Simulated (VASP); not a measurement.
Runs of VASP 6.6.1 on Sc2C. It takes space group P-3m1 (No. 164, trigonal). The conventional cell has a = 3.287 Å, b = 3.287 Å, c = 5.569 Å, α = 90.00°, β = 90.00°, γ = 120.00°. Around Sc (site symmetry 3m) lie 3 C at 2.26 Å. Around C (site symmetry -3m) lie 6 Sc at 2.26 Å. The cell comes from a database or a generator and needn't be the stable form of this composition.

```csv
task,cell,k mesh,cutoff (eV),dipole correction,gap on the mesh (eV),pressure (GPa),largest force (eV/Å)
single point,"P-3m1, 17.37 Å³/atom",15 × 15 × 8,520,no,none,0.4,(a)
relaxation of cell and atoms,relaxed,15 × 15 × 8,600,no,none,0.0,-
single point,"P-3m1, 96.45 Å³/atom",15 × 15 × 1,520,yes,none,-,0.13
single point,"P-3m1, 96.28 Å³/atom",15 × 15 × 1,520,yes,none,-,0.06
```

Alike in all rows: level PBE+D3(BJ); potentials or basis VASP PAW PBE potentials, release 64 (Sc_sv, C); no spin polarisation; smearing gaussian 0.1 eV.

Problem. Fill in the values left out.

Solution. (a) 0.05.

A gap of «none» marks a metal or a gap under the smearing width.

Wall-clock times with 3 atoms in the input: PBE+D3(BJ) single point (3 runs), 2.5 to 3.6 min each; PBE+D3(BJ) cell relaxation, 16 min. They ran on one MPI rank of Intel Xeon Platinum 8375C (Ice Lake). Launch command: `mpirun -np 1 vasp_std > vasp.out`. This isn't a like-for-like benchmark. The hosts were shared with other jobs.
